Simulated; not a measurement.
I need a charge-density difference against the sublattices of HRh, space group Fm-3m. Use the DFT code, driven from Python. Settings (first run): PBEsol, PAW, cutoff 460 eV, 12×12×12 k-points, Fermi-Dirac smearing of 0.1 eV.

```
H Rh
1.0
     0.00000    2.01248    2.01248
     2.01248    0.00000    2.01248
     2.01248    2.01248    0.00000
H Rh
1 1
Direct
  0.50000 0.50000 0.50000
  0.00000 0.00000 0.00000
```

The script, `run_drho.py`:
```python
# -*- coding: utf-8 -*-
"""Density difference of HRh against its sublattices."""

import dft as az
import numpy as np

vectors0 = np.array([
    [0.0, 2.012479, 2.012479],
    [2.012479, 0.0, 2.012479],
    [2.012479, 2.012479, 0.0],
])
sites = [
    ("H", (0.5, 0.5, 0.5)),
    ("Rh", (0.0, 0.0, 0.0)),
]


def make_crystal(cell):
    crystal = az.Crystal(lattice=az.Lattice.of(cell))
    for symbol, position in sites:
        crystal = crystal.atom(symbol, position)
    return crystal


def main():
    # same cell, cutoff and mesh for the crystal and its parts
    def solve(crystal):
        return (
            crystal.calculation()
            .functional("PBEsol")
            .occupations("fermi_dirac")
            .basis(460, grid_basis="typed")
            .kpoints(12, 12, 12)
            .density()
            .run(threads=1)
        )


    whole = solve(make_crystal(vectors0))
    difference = whole.density().channels[0].density_e_per_ang3.copy()
    binding = whole.report["free_energy_ev"]
    for element in ["H", "Rh"]:
        part = az.Crystal(lattice=az.Lattice.of(vectors0))
        for symbol, position in sites:
            if symbol == element:
                part = part.atom(symbol, position)
        alone = solve(part)
        difference -= alone.density().channels[0].density_e_per_ang3
        binding -= alone.report["free_energy_ev"]
        print(f"{element} sublattice: {alone.report['n_electrons']:g} electrons, {alone.report['n_iterations']} iterations")

    voxel = abs(np.linalg.det(vectors0)) / difference.size
    print(f"energy of the crystal less its unpolarised sublattices: {binding / len(sites):.4f} eV/atom")
    print(f"net charge of the difference {difference.sum() * voxel:.5f} e, charge rearranged {0.5 * np.abs(difference).sum() * voxel:.3f} e")
    print(f"extremes {difference.min():.4f} and {difference.max():.4f} e/A^3")
    for (symbol, position) in sites:
        index = tuple(int(round(p * n)) % n for p, n in zip(position, difference.shape))
        print(f"  change of the pseudo-density at the grid point nearest {symbol}: {difference[index]:+.4f} e/A^3")
    profile = difference.mean(axis=(0, 1))
    print("planar mean along the third vector:", np.round(profile[:: max(len(profile) // 12, 1)], 4))


if __name__ == "__main__":
    main()
```

Output of `python run_drho.py`:
```text
H sublattice: 1 electrons, 6 iterations
Rh sublattice: 17 electrons, 6 iterations
energy of the crystal less its unpolarised sublattices: -1.4419 eV/atom
net charge of the difference -0.00000 e, charge rearranged 0.174 e
extremes -0.1844 and 0.2755 e/A^3
  change of the pseudo-density at the grid point nearest H: +0.2755 e/A^3
  change of the pseudo-density at the grid point nearest Rh: +0.0022 e/A^3
planar mean along the third vector: [ 0.0031 -0.0018 -0.0091 -0.0097 -0.0054 -0.001   0.0019  0.004   0.0063
  0.0085  0.0095  0.0085  0.0063  0.004   0.0019 -0.001  -0.0054 -0.0097
 -0.0091 -0.0018]
```

The mesh is modest for a metal, so energies can be off by several to tens of meV an atom and pressures by half a GPa or more; differences at equal mesh fare better. Densities and potentials on the grid are those of the valence electrons, and inside the cores they hang on the potentials used. This cell is a computed structure, which may not be the phase found in nature. Charge moved counts every rearrangement, bonding and polarisation too, and is no transfer between atoms; the bare sublattices are artificial references. Values near the nuclei depend on the potentials. Timing: 2.4 s on 1 thread of Arm Neoverse V2 (shared host), peak memory 0.33 GiB.
